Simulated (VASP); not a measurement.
Crystal: LuP.

```xyz
2
Lattice="0.0000 2.7619 2.7619 2.7619 0.0000 2.7619 2.7619 2.7619 0.0000" Properties=species:S:1:pos:R:3 pbc="T T T"
Lu    0.0000    0.0000    0.0000
P     2.7619    2.7619    2.7619
```

The cell comes from a database or a generator and needn't be the stable form of this composition.

```yaml
Program: VASP 6.6.1
Task: single point
Functional: PBE
Potentials_or_basis: VASP PAW PBE potentials, release 64 (Lu, P)
Cutoff: 520 eV
k_mesh: 8 × 8 × 8
Occupations: fermi-dirac, width 0.05 eV
Spin: no spin polarisation
```

On this cell: pressure 0.4 GPa; largest force zero by symmetry; band gap on the k mesh none (metal or under the smearing width).

The same run follows on a disturbed copy (atoms moved at random, drawn with an rms of 0.05 Å):

```
Lu P
1.0
     0.00000    2.76186    2.76186
     2.76186    0.00000    2.76186
     2.76186    2.76186    0.00000
Lu P
1 1
Cartesian
  0.0574 -0.0073 -0.0452
  2.7556 2.7250 2.7367
```

What changes?

The energy (extrapolated to zero smearing) moves by +7.9 meV/atom; pressure 0.6 GPa; largest force 0.429 eV/Å; band gap on the k mesh none (metal or under the smearing width).

Forces in eV/Å, atoms in the order of the input:
```
Lu  -0.375 -0.171  0.116
P    0.375  0.171 -0.116
```

Stress tensor (GPa, compression positive):
```
 0.87 -0.08  0.06
-0.08  0.45  0.03
 0.06  0.03  0.39
```

Timing: of two timed runs behind this (PBE single point; inputs of 2 atoms), the shorter needed 68 s of wall time and the longer 8.2 min, on one MPI rank of Intel Xeon Platinum 8488C (Sapphire Rapids). Launch command: `mpirun -np 1 vasp_std > vasp.out`. The hosts were shared with other jobs.
